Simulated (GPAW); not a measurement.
# AlN: equation of state with LDA

The system is AlN.

```xyz
2
Lattice="0.0000 2.1840 2.1840 2.1840 0.0000 2.1840 2.1840 2.1840 0.0000" Properties=species:S:1:pos:R:3 pbc="T T T"
Al    0.0000    0.0000    0.0000
N     1.0920    1.0920    1.0920
```

Measurements of this composition are mostly on another form, of space group No. 186.

```json
{
  "Program": "GPAW 26.7.0",
  "Task": "equation of state",
  "Functional": "LDA",
  "Potentials or basis": "HGH pseudopotentials",
  "Cutoff": "1600 eV",
  "Basis": "pw",
  "k mesh": "10 × 10 × 10",
  "Occupations": "fermi-dirac, width 0.05 eV",
  "Spin": "no spin polarisation"
}
```

```json
{
 "Equilibrium volume": "10.09 Å³/atom (rough: see the caveat)",
 "Bulk modulus": "204 GPa (rough)"
}
```

Energy against volume, from the lowest point:
```
volume (Å³/atom)  energy (meV/atom)
           9.792               5.34
          10.001               0.00
          10.209               0.41
          10.417               5.82
          10.626              16.01
          10.834              30.66
          11.042              48.73
```

Run time: 2.4 min on 1 thread of Intel(R) Xeon(R) Platinum 8488C (Sapphire Rapids) (shared host), peak memory 0.3 GiB.

Caveat: HGH potentials are hard and often keep d shells in the core, so these values are rough.
